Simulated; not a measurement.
SnF4 (started from an entry of an open crystallographic database), relaxed with r2SCAN+rVV10. It is tetragonal, I4/mmm (No. 139); a = 4.062 Å, c = 7.670 Å in the conventional setting, 12.66 Å³ an atom. Sn has 6 F at 1.89–2.03 Å; F has 1 Sn at 1.89 Å; F has 2 Sn at 2.03 Å.

The axes x, y and z are those of this cell:
```
Sn F
1.0
    -2.03113    2.03113    3.83515
     2.03113   -2.03113    3.83515
     2.03113    2.03113   -3.83515
Sn F
1 4
Direct
  0.00000 0.00000 0.00000
  0.24625 0.24625 0.00000
  0.75375 0.75375 0.00000
  0.50000 0.00000 0.50000
  0.00000 0.50000 0.50000
```

Unstrained: PBE gives an indirect gap of 3.469 eV, from X to Γ; the least direct gap is 3.667 eV at Γ. With r2SCAN the valence top lies at X and the conduction bottom at Γ, 4.225 eV higher; the smallest vertical gap, at Γ, is 4.424 eV. With HSE06 the valence top lies at X and the conduction bottom at Γ, 5.668 eV higher; the smallest vertical gap, at Γ, is 5.858 eV. Meshes: PBE 8×8×8, r2SCAN 8×8×8, HSE06 6×6×6. Strains are changes of length per length. After each strain the atoms were relaxed again with r2SCAN+rVV10 within the symmetry that the strain leaves, so tilts or polar shifts that break it weren't tested; points keep the names that they have in the unstrained zone. Spin-unpolarised throughout; all numbers are computed.

Q: Apply uniaxial -1.14 % along z, other directions held. How far does the gap move, against the unstrained cell?

A: PBE: the gap goes from 3.469 to 3.487 eV (+0.018 eV). r2SCAN: the gap goes from 4.225 to 4.245 eV (+0.020 eV). HSE06: the gap goes from 5.668 to 5.689 eV (+0.021 eV).

Q: Apply isotropic +0.46 % on every length. How far does the gap move, against the unstrained cell?

A: PBE: the gap goes from 3.469 to 3.455 eV (-0.014 eV). r2SCAN: the gap goes from 4.225 to 4.206 eV (-0.019 eV). HSE06: the gap goes from 5.668 to 5.649 eV (-0.019 eV).

Q: Apply isotropic +5.12 % on every length. How far does the gap move, against the unstrained cell?

A: PBE: the gap goes from 3.469 to 3.363 eV (-0.106 eV). r2SCAN: the gap goes from 4.225 to 4.084 eV (-0.141 eV). HSE06: the gap goes from 5.668 to 5.522 eV (-0.146 eV).

Spin-orbit coupling is left out, which matters wherever the heavy atoms make up the band edges.

Wall times with 5 atoms in the input: PBE single point (4 runs), 1.8 to 2.5 s each; r2SCAN single point (4 runs), 4.6 to 5.3 s each; HSE06 single point (4 runs), 70 to 81 s each. They ran on 4 threads of Arm Neoverse V2. Launch command: `dft run input.yaml --threads 4 --pin off --max-ram 4608MiB --backend cpu --events-out ev --progress --plain --runs-dir out`. The times give a sense of scale, and aren't a controlled comparison. The hosts were shared, and the program was a development build.
